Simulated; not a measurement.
CrNi (R-3m) under compression and expansion

The reference geometry is a structure from the Materials Project; nothing is relaxed.

Functional, mesh and filling: r²SCAN, 15×15×15 k mesh, Fermi–Dirac smearing of 0.05 eV. PAW means the program on its default frozen-core files; LAPW is all-electron LAPW. Site moments are integrated in spheres about the atoms, whose radii differ between the methods.

Input of the first run:

```yaml
crystal:
  lattice:
    - [1.2444927944, 0.7185082499, 4.1478027932]
    - [-1.2444927944, 0.7185082499, 4.1478027932]
    - [0.0, -1.4370164997, 4.1478027932]
  atoms:
    - { symbol: Cr, position: [0.0, 0.0, 0.0], spin: 3.0 }
    - { symbol: Ni, position: [0.5, 0.5, 0.5], spin: 1.5 }
magnetization:
  spin_polarized: true
kpoints:
  mp_grid: { grid: [15, 15, 15] }
scf:
  occupations: { method: fermi_dirac, width: 0.05 }
  lower_state_search: "off"
hamiltonian:
  xc: r2scan
  pseudopotentials: { kind: paw }
output:
  forces: true
  stress: true
  eigenvalues: true
  populations: true
```

Command: `dft run input.yaml --threads 1 --pin off --max-ram 3072MiB --backend cpu --events-out ev --progress --plain --runs-dir out`

The input for «volume scaled by 1.18» by LAPW differs from it in these lines, output keys apart:

```diff
-    - [1.2444927944, 0.7185082499, 4.1478027932]
-    - [-1.2444927944, 0.7185082499, 4.1478027932]
-    - [0.0, -1.4370164997, 4.1478027932]
+    - [1.3150826724, 0.7592633349, 4.3830736555]
+    - [-1.3150826724, 0.7592633349, 4.3830736555]
+    - [0.0, -1.5185266698, 4.3830736555]
-  pseudopotentials: { kind: paw }
+  pseudopotentials: { kind: all_electron, lapw: { basis_error: 0.001 } }
```

The cell shown is scaled evenly to other volumes, and every spin-polarised run starts from the same moments.

Question: Over V/V₀ from 0.72 to 1.18, do the moments collapse, and if so where?

Answer: The moments are gone at V/V₀ = 0.72 (150 GPa), and present from 0.8 (78 GPa) upwards, where the largest is 0.06 μB at first. Between V/V₀ = 1.1 and 1.05 the largest moment drops from 2.21 to 0.55 μB.
```tsv
V/V₀	Å³/atom	M PAW (μB/cell)	M LAPW (μB/cell)	largest site moment, PAW (μB)	P PAW (GPa)	P LAPW (GPa)	F − F(unpolarised), PAW (meV/atom)
0.72	8.01	0.00	0.00	0.00	150.1	149.9	0
0.8	8.90	0.09	0.12	0.06	78.5	78.2	0
0.85	9.46	0.25	–	0.16	48.1	–	0
0.9	10.01	0.36	–	0.22	25.2	–	-1
0.95	10.57	0.49	0.51	0.29	8.0	8.0	-2
1	11.13	0.70	0.72	0.40	-4.7	-4.7	–
1.05	11.68	0.96	–	0.55	-13.9	–	-7
1.1	12.24	2.96	2.10	2.21	-5.2	-14.2	-15
1.18	13.13	3.37	3.39	2.49	-11.7	-11.3	-119
```

The PAW files were made with PBE; the program remakes their cores once for the run's functional and then keeps them frozen.  The runs typed with the search for lower states off end where their start leads. r²SCAN is known to give itinerant transition metals moments and polarisation energies that are too large. These are results for the start and cell typed. The real compound can order otherwise, in a larger cell, or not at all, since semilocal functionals at zero temperature often overstate magnetism.

Run times: 23 timed runs behind this (inputs of 2 atoms) needed 9.5 s to 3.3 min of wall time each (median 72 s), on one thread of Intel Xeon Platinum 8559C (Emerald Rapids). The hosts were shared with other jobs. The program was a development build.
